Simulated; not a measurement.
# GaSb: what the electron mass says about interband coupling

Level of theory: DFT r2SCAN, scalar-relativistic, plane waves, PAW.

Settings: cutoff 500 eV, Γ-centred mesh 10×10×10 on the computed 2-atom cell, Gaussian smearing of 0.02 eV; no spin polarisation.

Relaxed cell: F-43m, a = 6.132 Å, b = 6.132 Å, c = 6.132 Å, α = 90.00°, β = 90.00°, γ = 90.00°, 2 atoms in the primitive cell.

The direct gap at Γ is 0.412 eV, and at Γ the conduction band has a mass of 0.0254 mₑ and the lightest hole 0.0250 mₑ, both along x.

Problem. Use two-band k·p theory to get the Kane energy. As an exercise, what mass follows if the true gap is 1.5 times the computed one (semilocal functionals can miss by more, threefold or worse in zinc and cadmium oxides)?

Solution. Coupling to the valence top alone gives mₑ/m* = 1 + E_P/E_g, so E_P = E_g (mₑ/m* − 1) = 0.412 × (39.37 − 1) = 15.8 eV. The light hole is the mirror band, mₑ/mₗₕ = E_P/E_g − 1, and gives 16.9 eV; the spread shows what other bands add. Fits to experiment give about 15 to 31 eV for common tetrahedral semiconductors; the figure from the electron is a net one, lowered by higher conduction bands, and semilocal functionals tend to give less. The masses are differences over ±0.02 1/Å, where the band is already less curved, so E_P is about 14 % low. With E_P fixed and E_g = 0.62 eV the mass becomes 0.0376 mₑ: in this model the mass grows with the gap, in proportion where E_P ≫ E_g, which is why functionals that close gaps give light electrons. A correction that opens the gap also strengthens the coupling, so the true mass usually rises less. Remote bands and spin-orbit splitting are left out of the model.

Spin-orbit coupling is left out, which matters for the bands of heavy elements.

Of two of the runs behind this (inputs of 2 atoms), the shorter needed 15 s of wall time and the longer 66 s, on one thread of Arm Neoverse V1. Among them: r2SCAN single point, 66 s. Launch command: `dft run input.yaml --threads 1 --pin off --max-ram 2560MiB --backend cpu --events-out ev --progress --plain --runs-dir out`. The hosts were shared, and the program was a development build.
